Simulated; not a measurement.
## K₂PbS₂O₈: gradients before and after relaxing the atoms

Start: an entry of the Crystallography Open Database (COD), taken as it stands.

Space group R-3m:H (No. 166); a = 5.4970, c = 20.8640 Å, γ = 120.00°.

```
site  Wyckoff  site symmetry       x       y       z
   K       6c             3m  0.0000  0.0000  0.7983
  Pb       3a            -3m  0.0000  0.0000  0.0000
   S       6c             3m  0.0000  0.0000  0.4033
  O6       6c             3m  0.0000  0.0000  0.3330
  O8      18h             .m  0.2960  0.1480  0.4270
```

One atom of each set is listed; the run and its k-mesh use a cell of 13 atoms with edges of 7.64, 7.64, 7.64 Å.

Computed with an electronic-structure code: DFT, PBE, plane waves and PAW, scalar-relativistic, 420 eV cutoff, Γ-centred 5×5×5 k-points, Fermi–Dirac smearing 0.02 eV.

The largest force at the start is 1.1 eV/Å. Relaxing the ions at fixed cell moves them by 0.036 Å at most (atom 6, O) and 0.016 Å rms. End positions:

K (0.0000, 0.0000, 0.7980)
Pb (0.0000, 0.0000, 0.0000)
S (0.0000, 0.0000, 0.4025)
O6 (0.0000, 0.0000, 0.3313)
O8 (0.2966, 0.1483, 0.4271)

| site | moved (Å) | first shell before | first shell after | V_zz before (10²¹ V/m²) | η before |
| --- | --- | --- | --- | --- | --- |
| K | 0.007 | 10 O at 2.74–2.87 Å | 10 O at 2.70–2.86 Å | -0.24 | 0.00 |
| Pb | 0.000 | 6 O at 2.63 Å | 6 O at 2.63 Å | -16.88 | 0.00 |
| S | 0.017 | 4 O at 1.47–1.49 Å | 4 O at 1.49–1.50 Å | -0.91 | 0.00 |
| O6 | 0.036 | 1 S at 1.47 Å | 1 S at 1.49 Å | 12.45 | 0.00 |
| O8 | 0.004 | 1 S at 1.49 Å | 1 S at 1.50 Å | 12.98 | 0.09 |

Question: What are V_zz and η after the relaxation?

Answer: 

```
site  V_zz after  η after  change of V_zz
   K       -0.29     0.00           -0.05
  Pb      -17.02     0.00           -0.14
   S       -0.68     0.00           +0.23
  O6       13.13     0.00           +0.68
  O8       13.29     0.10           +0.31
```

The largest change of V_zz is on O6, from 12.45 to 13.13. In per cent, |V_zz| changes by +1 on Pb, -25 on S, +2 to +5 on O (all sites that start above 0.5).

Spin–orbit coupling is left out, which by the program's warning shifts gradients at and beside heavy atoms such as Pb by some per cent, and by up to a factor of two.
Before: At this cell the principal stresses reach 6 GPa in size with PBE, which can matter for small gradients.

Timing: of two timed runs behind this (inputs of 13 atoms), the shorter took 17 s of wall time and the longer 59 s, on one thread of Arm Neoverse V2. Launch command: `dft run input.yaml --threads 1 --pin off --max-ram 2560MiB --backend cpu --events-out ev --progress --plain --runs-dir out`. The hosts were shared, and the program was a development build.
